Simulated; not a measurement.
MoRu: what symmetry allows forces and stress to be

```xyz
2
Lattice="2.8372 -0.1666 -0.0956 -1.5629 2.3738 0.0956 -0.1537 0.0887 4.3012" Properties=species:S:1:pos:R:3 pbc="T T T"
Mo    1.3881    0.6700   -0.0554
Ru   -0.1907    1.5815    2.2061
```

The calculation used DFT PBE, scalar-relativistic, plane waves, PAW.

Settings: cutoff 420 eV, Γ-centred mesh 16×16×8 on the computed 2-atom cell, Gaussian smearing of 0.10 eV; no spin polarisation.

This distorted cell has space group Cm, with 2 operations.

Q: Without a calculation: in which directions can each atom feel a force?

A: A force must be left unchanged by every operation that keeps its atom in place, so it lies in the space that those operations leave fixed. Atoms that the group maps onto each other feel forces of one size.
```tsv
atom	site symmetry	operations at the site	equivalent to atom	allowed force (Cartesian)
Mo1	m	2	1	in the plane normal to (0.50, 0.87, 0.00)
Ru2	m	2	2	in the plane normal to (0.50, 0.87, 0.00)
```

That leaves 4 independent force components of 6, tied by 2 conditions that the forces sum to zero, so 2 remain. A relaxation in this cell that keeps the symmetry moves the atoms in these directions alone.

Q: And the stress tensor?

A: It must be invariant under the point group, which leaves 4 independent components. Linear relations between components hold in this frame.

Q: Do the computed values obey this?

A: Yes. Forces (eV/Å):
```
Mo1 -0.453  0.262  0.102
Ru2  0.453 -0.262 -0.102
```

Stress (GPa, compression positive, xx yy zz yz xz xy): 12.58 35.67 26.63 -4.51 7.81 19.99. The program imposes the same operations on density, forces and stress, so this confirms the analysis and is no independent test of the calculation.

Cost: the PBE single point behind this (2 atoms in its input) needed 17 s (wall time) on one thread (processor not recorded). Launch command: `dft run input.yaml --threads 1 --pin off --max-ram 1331MiB --backend cpu --events-out ev --progress --plain --runs-dir out`. The program was a development build.
